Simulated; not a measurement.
## What is wrong with this input? (Ti2Co)

Someone meant to compute Ti2Co with PBEsol, plane waves and PAW and wrote this input.

```yaml
crystal:
  lattice:
    - [0.0, 3.365, 3.365]
    - [3.365, 0.0, 3.365]
    - [3.365, 3.365, 0.0]
  atoms:
    - { symbol: Ti, position: [0.125, 0.125, 0.125] }
    - { symbol: Ti, position: [0.625, 0.125, 0.125] }
    - { symbol: Ti, position: [0.125, 0.125, 0.625] }
    - { symbol: Ti, position: [0.125, 0.625, 0.125] }
    - { symbol: Co, position: [0.5, 0.5, 0.5], spin: 0.59 }
    - { symbol: Co, position: [0.75, 0.75, 0.75], spin: 0.59 }
basis:
  ecutwfc: 420
kpoints:
  mp_grid: { grid: [10, 10, 10] }
hamiltonian:
  xc: pbesol
scf:
  occupations: { method: fermi_dirac, width: 0.3 }
output:
  forces: true
  stress: true
  eigenvalues: true
  populations: true
magnetization:
  spin_polarized: true
```

Command:

```bash
dft run input.yaml --threads 1 --pin off --max-ram 2560MiB --backend cpu --events-out ev --progress --plain --runs-dir out
```

The program printed (HF is the Harris–Foulkes energy, dr2 the density residual in eV):

```text
PAW frozen core: Ti, regenerated for the run's functional, and the local potential with it (the file was generated under x = pbe(κ = 0.804, μ = 0.2195), c = pbe(β = 0.0667))
PAW frozen core: Co, regenerated for the run's functional, and the local potential with it (the file was generated under x = pbe(κ = 0.804, μ = 0.2195), c = pbe(β = 0.0667))
Initial density: superposition of atomic densities
Starting moments: Σ|m| = 1.18 μB on 2 of 6 sites
SCF iter   1: HF=-20082.850424 eV  Δρ=1.07e-1 (↑6.44e-2 ↓1.07e-1) dr2=2.20e1  dr2_m=3.61e-1  M=1.482 μB ∫|m|=1.878 μB
spin=Collinear: Kerker preconditioning applied to the charge; magnetization (m = ρ↑ − ρ↓) channel mixes plain (no charge-response kernel on spin).
SCF iter   2: HF=-20078.833420 eV  Δρ=2.79e-2 (↑2.79e-2 ↓2.65e-2) dr2=2.00e0  dr2_m=2.26e-1  M=1.419 μB ∫|m|=1.904 μB
SCF iter   3: HF=-20078.722281 eV  Δρ=1.73e-2 (↑1.73e-2 ↓1.43e-2) dr2=7.53e-1  dr2_m=5.47e-3  M=1.181 μB ∫|m|=1.671 μB
SCF iter   4: HF=-20079.312934 eV  Δρ=2.82e-2 (↑6.80e-3 ↓2.82e-2) dr2=4.89e-1  dr2_m=1.42e-1  M=0.759 μB ∫|m|=1.223 μB
   ...
SCF 1 converged in 16 iterations: F = -20079.794103 eV  dr2 = 6.37e-9
Starting moments: Σ|m| = 14 μB on 6 of 6 sites
spin=Collinear: Kerker preconditioning applied to the charge; magnetization (m = ρ↑ − ρ↓) channel mixes plain (no charge-response kernel on spin).
SCF iter  22: HF=-20079.794103 eV  Δρ=7.27e-6 (↑5.95e-6 ↓7.27e-6) dr2=1.58e-7  dr2_m=1.65e-9  M=-0.000 μB ∫|m|=0.000 μB
SCF iter  23: F=-20079.794103 eV  HF=-20079.794103 eV  Δρ=2.88e-6 (↑2.25e-6 ↓2.88e-6) dr2=1.78e-8  dr2_m=1.15e-10  M=0.000 μB ∫|m|=0.000 μB
SCF iter  24: F=-20079.794103 eV  HF=-20079.794103 eV  Δρ=2.02e-6 (↑1.84e-6 ↓2.02e-6) dr2=1.07e-8  dr2_m=2.20e-11  M=0.000 μB ∫|m|=0.000 μB
SCF 2 converged in 24 iterations: F = -20079.794103 eV  dr2 = 1.07e-8
WARN: the starting moments were not kept: the SCF closed with an absolute magnetisation of 3.1e-5 μB, where they sum to 1.18 μB in size (2 sites). That is at most 0.1 of that sum. Measured as dr2_m measures the in/out step, that magnetisation stands 4.1e-10 eV from none, at or under the dr2_threshold of 1.0e-7 eV: it is no larger than a step whose dr2_m would equal this threshold. The system may hold no moment …
SCF converged after 16 iterations
Magnetization: 0.0000 μB (41.0000 up, 41.0000 down)
Absolute magnetization: 0.0000 μB (∫|ρ↑−ρ↓|, with the PAW one-centre terms)
Per-site moments (μB) at R_I (Å): [(-2.1114e-6, 0.9815), (-2.1114e-6, 0.9815), (-2.1114e-6, 0.9815), (-2.1114e-6, 0.9815), (8.9234e-6, 1.1509), (8.9234e-6, 1.1509)]
Free energy (F): -20079.794103 eV
E sigma→0 (E₀):  -20078.651961 eV
Entropy (-TS):   -2.284284 eV (-380.714 meV/atom)
Fermi energy:    17.227859 eV
--- Forces (eV/Å), atoms counted from 1 ---
  atom   1  Ti     0.00000000    -0.00000000    -0.00000000
  atom   2  Ti     0.00000000    -0.00000000    -0.00000000
  atom   3  Ti     0.00000000    -0.00000000     0.00000000
  atom   4  Ti     0.00000000    -0.00000000     0.00000000
  atom   5  Co     0.00000000     0.00000000    -0.00000000
  atom   6  Co    -0.00000000    -0.00000000     0.00000000
--- Stress (GPa, compression-positive) ---
       18.475586      -0.000000      -0.000000
       -0.000000      18.475586       0.000000
        0.000000       0.000000      18.475586
  P = ⅓ Tr σ = 18.4756 GPa (184.756 kbar)
```

Task: Which fault does the input hold?
A. A functional's name that the program doesn't know
B. A Hubbard U on a species that isn't in the cell
C. Too few SCF iterations allowed
D. A smearing that washes the moments out
E. A relaxation cut at too few steps

Result: D. A wide smearing acts like a high electronic temperature and shrinks the moments. The cure is a narrower smearing.

Mended input, as a difference (which also takes the starting moments of the reference run):

```diff
 crystal:
   atoms:
-    - { symbol: Co, position: [0.5, 0.5, 0.5], spin: 0.59 }
-    - { symbol: Co, position: [0.75, 0.75, 0.75], spin: 0.59 }
+    - { symbol: Co, position: [0.5, 0.5, 0.5], spin: 0.65 }
+    - { symbol: Co, position: [0.75, 0.75, 0.75], spin: 0.65 }
 scf:
-  occupations: { method: fermi_dirac, width: 0.3 }
+  occupations: { method: gaussian, width: 0.1 }
```

With the mended input the run converges and gives a pressure of 15.99 GPa, no gap, site moments (μB) Co +0.54 (×2). The faulty run's energy lay 11.2 meV per atom lower. That is no sign of a better state: at so wide a smearing even the energy extrapolated to zero width is off. The faulty run also carried warnings: seeded moment not kept.

Time of the mended run: 56 s on 1 thread of Intel(R) Xeon(R) Processor @ 2.70GHz (shared host), peak memory 0.61 GiB.